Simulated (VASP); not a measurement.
The system is RbCl.

```
Rb Cl
1.0
     3.93597    0.00000    0.00000
     0.00000    3.93597    0.00000
     0.00000    0.00000    3.93597
Rb Cl
1 1
Direct
  0.00000 0.00000 0.00000
  0.50000 0.50000 0.50000
```

Measurements of this composition are mostly on another form, of space group No. 225.

Base run:

```yaml
Program: VASP 6.6.1
Functional: RPBE
Potentials_or_basis: VASP PAW PBE potentials, release 64 (Rb_sv, Cl)
Cutoff: 520 eV
k_mesh: 7 × 7 × 7
Occupations: fermi-dirac, width 0.05 eV
Spin: no spin polarisation
```

Its results: band gap on the k mesh 5.32 eV, indirect (least direct gap 5.39 eV).

Task: After a change of settings the same cell gave: band gap on the k mesh 4.79 eV, indirect (least direct gap 4.87 eV). Which change was it?
A. functional from RPBE to PW91
B. functional from RPBE to LDA; potentials or basis from VASP PAW PBE potentials, release 64 (Rb_sv, Cl) to VASP PAW LDA potentials, release 64 (Rb_sv, Cl)
C. functional from RPBE to PBEsol
D. functional from RPBE to SCAN; further incar settings from ALGO = Fast; EDIFF = 1e-06; NBANDS = 15 to ALGO = Normal; EDIFF = 1e-06; NBANDS = 15

Result: C.

Runs at the PBE level aren't shown here.

Timing: 10 timed runs behind this (inputs of 2 atoms) took 37 s to 2.1 min of wall time each (median 39 s), on one MPI rank of Intel Xeon 6975P-C (Granite Rapids). For example: LDA band structure, 37 s; SCAN band structure, 2.1 min. Launch command: `mpirun -np 1 vasp_std > vasp.out`. The times give a sense of scale, and aren't a controlled comparison. The hosts were shared with other jobs.
